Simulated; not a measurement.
Debugging a Delta-SCF excitation of RbCl, space group Fm-3m (unnamed code through its Python package).

The script reads `rbcl.cif`:
```cif
data_RbCl
_cell_length_a 3.241095
_cell_length_b 3.241095
_cell_length_c 3.241095
_cell_angle_alpha 60.00000
_cell_angle_beta 60.00000
_cell_angle_gamma 60.00000
_symmetry_space_group_name_H-M 'P 1'
_symmetry_Int_Tables_number 1
loop_
_symmetry_equiv_pos_as_xyz
'x, y, z'
loop_
_atom_site_label
_atom_site_type_symbol
_atom_site_fract_x
_atom_site_fract_y
_atom_site_fract_z
Rb1 Rb    0.000000    0.000000    0.000000
Cl2 Cl    0.500000    0.500000    0.500000
```

Interactive session:
```pycon
>>> import dft
>>> from ase.io import read
>>> atoms = read('rbcl.cif')
>>> rbcl = dft.Crystal.from_ase(atoms)
>>> rbcl.resolved().tree()['lattice']
((3.241095, 0.0, 0.0), (1.6205475000000005, 2.806870606078725, 0.0), (1.6205475000000005, 0.9356235353595752, 2.646342985961948))
>>> ground = rbcl.calculation()
>>> ground = ground.functional('PBEsol')
>>> ground = ground.basis(510)
>>> ground = ground.scf(max_iterations=95)
>>> ground = ground.kpoints(2, 2, 2)
>>> ground = ground.occupations('fermi_dirac', width=0.01)
>>> ground = ground.scf(extra_bands=4)
>>> ground = ground.band_table()
>>> excited = ground.excitation(hole_k=0, hole_band='v1', hole_track='overlap', particle_k=0, particle_band='c1', particle_track='overlap')
>>> low, high = ground.run().report, excited.run().report
DeckWarning: ΔSCF: scf.occupations.excite at one k-point of several moves 0.1250 of an electron a cell, so the energy, the forces and a relaxation hold that part of the excitation. That is right for a crystal's bands but wrong for a defect's levels. For those, type k: all at both ends
RunWarning: ΔSCF hole: seed band 7 (bands are counted from 0) lies in a 3-fold degenerate manifold [5, 6, 7] at 1.0e-4 eV resolution, on a gap of 5.03e0 eV certified (the least, over the bands outside them, of the distance in energy less both bands' residual norms) and a largest residual norm of 5.73e-6 eV — constrained occupation is ambiguous
RunWarning: ΔSCF particle: seed band 8 (bands are counted from 0) lies in a 3-fold degenerate manifold [8, 9, 10] at 1.0e-4 eV resolution, on a gap of 2.10e0 eV certified (the least, over the bands outside them, of the distance in energy less both bands' residual norms) and a largest residual norm of 1.05e-5 eV — constrained occupation is ambiguous
>>> share = low['kweights'][0]
>>> top = round(low['n_electrons'] / 2)
>>> print('Kohn-Sham gap at the first k-point:', round(low['eigenvalues_ev'][0][top] - low['eigenvalues_ev'][0][top - 1], 3), 'eV')
Kohn-Sham gap at the first k-point: 5.027 eV
>>> print('energy difference per cell:', round(high['lagrangian_ev'] - low['lagrangian_ev'], 4), 'eV; weight of the point', round(share, 4))
energy difference per cell: 0.6338 eV; weight of the point 0.125
>>> print('per electron moved:', round((high['lagrangian_ev'] - low['lagrangian_ev']) / share, 3), 'eV')
per electron moved: 5.07 eV
```

The session ran to its end, but the result can't be trusted. Why?

The fault: the cell is far too small. The change:

```diff
--- rbcl.cif
+++ rbcl.cif
@@ -2,3 +2,3 @@
-_cell_length_a 3.241095
-_cell_length_b 3.241095
-_cell_length_c 3.241095
+_cell_length_a 4.630135
+_cell_length_b 4.630135
+_cell_length_c 4.630135
```

Typed at the interpreter:
```pycon
[earlier lines as before]
>>> rbcl.resolved().tree()['lattice']
((4.630135, 0.0, 0.0), (2.3150675000000005, 4.009814532951462, 0.0), (2.3150675000000005, 1.336604844317154, 3.7804893967337962))
>>> ground = rbcl.calculation()
>>> ground = ground.functional('PBEsol')
>>> ground = ground.basis(510)
>>> ground = ground.scf(max_iterations=95)
>>> ground = ground.kpoints(2, 2, 2)
>>> ground = ground.occupations('fermi_dirac', width=0.01)
>>> ground = ground.scf(extra_bands=4)
>>> ground = ground.band_table()
>>> excited = ground.excitation(hole_k=0, hole_band='v1', hole_track='overlap', particle_k=0, particle_band='c1', particle_track='overlap')
>>> low, high = ground.run().report, excited.run().report
DeckWarning: ΔSCF: scf.occupations.excite at one k-point of several moves 0.1250 of an electron a cell, so the energy, the forces and a relaxation hold that part of the excitation. That is right for [...]
RunWarning: ΔSCF hole: seed band 7 (bands are counted from 0) lies in a 3-fold degenerate manifold [5, 6, 7] at 1.0e-4 eV resolution, on a gap of 4.87e0 eV certified (the least, over the bands [...]
>>> share = low['kweights'][0]
>>> top = round(low['n_electrons'] / 2)
>>> print('Kohn-Sham gap at the first k-point:', round(low['eigenvalues_ev'][0][top] - low['eigenvalues_ev'][0][top - 1], 3), 'eV')
Kohn-Sham gap at the first k-point: 4.868 eV
>>> print('energy difference per cell:', round(high['lagrangian_ev'] - low['lagrangian_ev'], 4), 'eV; weight of the point', round(share, 4))
energy difference per cell: 0.6123 eV; weight of the point 0.125
>>> print('per electron moved:', round((high['lagrangian_ev'] - low['lagrangian_ev']) / share, 3), 'eV')
per electron moved: 4.898 eV
```

What to keep in mind:
- Semilocal gaps usually lie well under measured ones.
- The computed bands are complete only to about 5.0 eV above the Fermi level.
- Energy and stress may still move on a finer k-point mesh.
- The starting cell is as deposited in a crystallographic database; the results hold for this polymorph, which needn't be the stable one.
- Gaps and levels are Kohn-Sham values on a finite set of k-points, without spin-orbit coupling.
- Warnings are shown shortened and without file and line.
- One k-point of a small cell stands for a dense array of excitations, so this isn't the optical gap of the solid.
- The whole script took 2.7 s on 1 thread of Intel(R) Xeon(R) Platinum 8375C CPU @ 2.90GHz (Ice Lake), with other jobs on the host, peak memory 0.44 GiB.

(Lines on the test bed's own set-up are left out of the output.)
